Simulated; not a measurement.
## CrB2

The computed numbers are results of r²SCAN, scalar-relativistic (collinear spin) in a plane-wave PAW code at 500 eV, 14×7×12 k-mesh, Gaussian smearing of 0.05 eV. The datasets are the program's generated set soft_2.

```
CELL_PARAMETERS angstrom
2.98055 0.00000 0.00000
-2.98055 5.10928 0.00000
0.00000 0.00000 3.08119
ATOMIC_POSITIONS crystal
Cr 0.00000 0.00000 0.00000
B 0.33378 0.33378 0.50000
B 0.66622 0.16622 0.50000
Cr 0.00000 0.50000 0.00000
B 0.33378 0.83378 0.50000
B 0.66622 0.66622 0.50000
```

The chain of runs began from a cell as deposited in COD, expanded in volume.

Magnetic state: antiferromagnetic, site spin moments Cr 1.91, -1.91 μB.

Which orbitals carry the states at the Fermi level, and how many states are there?

Within 0.1 eV of it: Cr 3d 82 %, B 2p 17 % (shares among the projected shells). The density of states at the Fermi level is about 2.2 states/eV per cell, averaged over 0.3 eV.

Density of states (tetrahedra, averaged over 0.3 eV; states/eV per cell of 6 atoms; energy in eV from the Fermi level; projections on Löwdin-orthogonalised atomic orbitals, summed over sites):

| E | total | B 2p | Cr 3d up | Cr 3d down | B 2s | Cr 4s |
| --- | --- | --- | --- | --- | --- | --- |
| -6.70 | 1.55 | 1.08 | 0.15 | 0.15 | 0.12 | 0.02 |
| -6.40 | 1.82 | 1.27 | 0.19 | 0.19 | 0.11 | 0.03 |
| -6.10 | 1.96 | 1.33 | 0.23 | 0.23 | 0.11 | 0.02 |
| -5.80 | 2.18 | 1.48 | 0.28 | 0.28 | 0.09 | 0.02 |
| -5.50 | 2.48 | 1.66 | 0.34 | 0.34 | 0.08 | 0.03 |
| -5.20 | 2.66 | 1.75 | 0.39 | 0.39 | 0.06 | 0.03 |
| -4.90 | 2.79 | 1.78 | 0.44 | 0.44 | 0.05 | 0.03 |
| -4.60 | 3.33 | 2.06 | 0.57 | 0.57 | 0.04 | 0.03 |
| -4.30 | 3.82 | 2.11 | 0.80 | 0.80 | 0.03 | 0.02 |
| -4.00 | 4.08 | 1.94 | 1.03 | 1.03 | 0.02 | 0.01 |
| -3.70 | 2.73 | 1.17 | 0.77 | 0.77 | 0.01 | 0.01 |
| -3.40 | 2.24 | 0.75 | 0.72 | 0.72 | 0.01 | 0.00 |
| -3.10 | 2.59 | 0.84 | 0.85 | 0.85 | 0.02 | 0.01 |
| -2.80 | 1.79 | 0.48 | 0.64 | 0.64 | 0.01 | 0.00 |
| -2.50 | 1.24 | 0.28 | 0.47 | 0.47 | 0.01 | 0.00 |
| -2.20 | 1.44 | 0.29 | 0.56 | 0.56 | 0.01 | 0.00 |
| -1.90 | 1.49 | 0.24 | 0.61 | 0.61 | 0.01 | 0.01 |
| -1.60 | 1.23 | 0.20 | 0.51 | 0.51 | 0.01 | 0.00 |
| -1.30 | 4.37 | 0.57 | 1.87 | 1.87 | 0.03 | 0.02 |
| -1.00 | 2.05 | 0.31 | 0.85 | 0.85 | 0.02 | 0.00 |
| -0.70 | 2.42 | 0.30 | 1.04 | 1.04 | 0.02 | 0.01 |
| -0.40 | 2.26 | 0.34 | 0.94 | 0.94 | 0.02 | 0.00 |
| -0.10 | 2.02 | 0.35 | 0.81 | 0.81 | 0.01 | 0.01 |
| 0.20 | 2.13 | 0.40 | 0.85 | 0.85 | 0.02 | 0.01 |
| 0.50 | 1.72 | 0.38 | 0.64 | 0.64 | 0.04 | 0.00 |
| 0.80 | 2.27 | 0.45 | 0.87 | 0.87 | 0.07 | 0.01 |
| 1.10 | 2.99 | 0.57 | 1.14 | 1.14 | 0.09 | 0.02 |
| 1.40 | 4.77 | 0.93 | 1.79 | 1.79 | 0.18 | 0.02 |
| 1.70 | 4.10 | 0.80 | 1.54 | 1.54 | 0.17 | 0.01 |
| 2.00 | 3.58 | 0.77 | 1.32 | 1.32 | 0.14 | 0.01 |
| 2.30 | 4.54 | 0.80 | 1.75 | 1.75 | 0.19 | 0.01 |
| 2.60 | 3.77 | 0.61 | 1.47 | 1.47 | 0.18 | 0.02 |
| 2.90 | 2.35 | 0.54 | 0.78 | 0.78 | 0.19 | 0.02 |
| 3.20 | 2.34 | 0.60 | 0.71 | 0.71 | 0.23 | 0.05 |
| 3.50 | 2.29 | 0.71 | 0.63 | 0.63 | 0.21 | 0.06 |
| 3.80 | 1.40 | 0.58 | 0.31 | 0.31 | 0.09 | 0.07 |
| 4.10 | 1.50 | 0.63 | 0.31 | 0.31 | 0.07 | 0.14 |

The run wasn't fully tested for a lower electronic state. Site moments are of spin, integrated over atomic spheres.

Timing: the run behind this (6 atoms in its input, 2 SCF iterations) needed 2 min (wall time) on 4 threads of Arm Neoverse V1, with a peak memory of 2.5 GiB. Command: `dft run input.yaml --threads 4 --pin off --max-ram 7168MiB --backend cpu --events-out ev --progress --plain --runs-dir out`. The host was shared, so the time is rough. The program was a development build.
